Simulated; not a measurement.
# Cu2Sb: strain energy, fitted

Cu2Sb, P4/nmm, a = 3.958 Å, c = 6.042 Å. The structure is a COD entry; whether it is the stable form wasn't checked. The program: PBEsol, PAW, 420 eV, Γ-centred 10×10×6 mesh on 6 atoms, Gaussian smearing 0.10 eV; no spin polarisation. Series: biaxial strain in the a-b plane, c and atoms relaxed; x is the strain in per cent. y is the free energy over the unstrained cell, V0 = 15.773 Å³/atom.

| x (%) | y (meV/atom) |
| --- | --- |
| -4.5 | ? |
| -3.0 | 13.54 |
| -1.5 | 3.22 |
| 0.0 | 0.00 |
| 1.5 | 3.17 |
| 3.0 | 11.90 |
| 4.5 | 23.36 |

**Question.** Fit y = c2 x² + c3 x³ to the other rows, turn c2 into a modulus, and predict the missing energy.

**Answer.** Least squares on the rows shown. y = 1.3806 x² − 0.047353 x³. In eV per unit strain² c2 is 13.81; M is the biaxial modulus (E = M V0 ε²): 13.81 × 160.2 / (15.773) = 140 GPa. With a term in x⁴ added, the coefficient of x² becomes 1.499, 9 % more, which shows how far this figure hangs on the form. At x = -4.5 the fit asked for gives 32.27 meV/atom. The run gave 31.22 meV/atom, so the fit is 1.05 meV/atom too high, 3.4 % of the span of the series, against an rms of 0.38 meV/atom on the fitted rows. The row lies outside the fitted range. With a term in x⁴ added, a fit to the same known rows predicts 29.04 meV/atom, which misses by about as much or more on the other side: the known rows don't fix the higher terms.

Wall-clock times with 6 atoms in the input, where recorded: PBEsol single point, 37 s; PBEsol cell relaxation (6 runs), 3.7 to 5 min each. They ran on one thread of Arm Neoverse V1. Launch command: `dft run input.yaml --threads 1 --pin off --max-ram 2560MiB --backend cpu --events-out ev --progress --plain --runs-dir out`. This isn't a like-for-like benchmark. The hosts were shared, and the program was a development build.
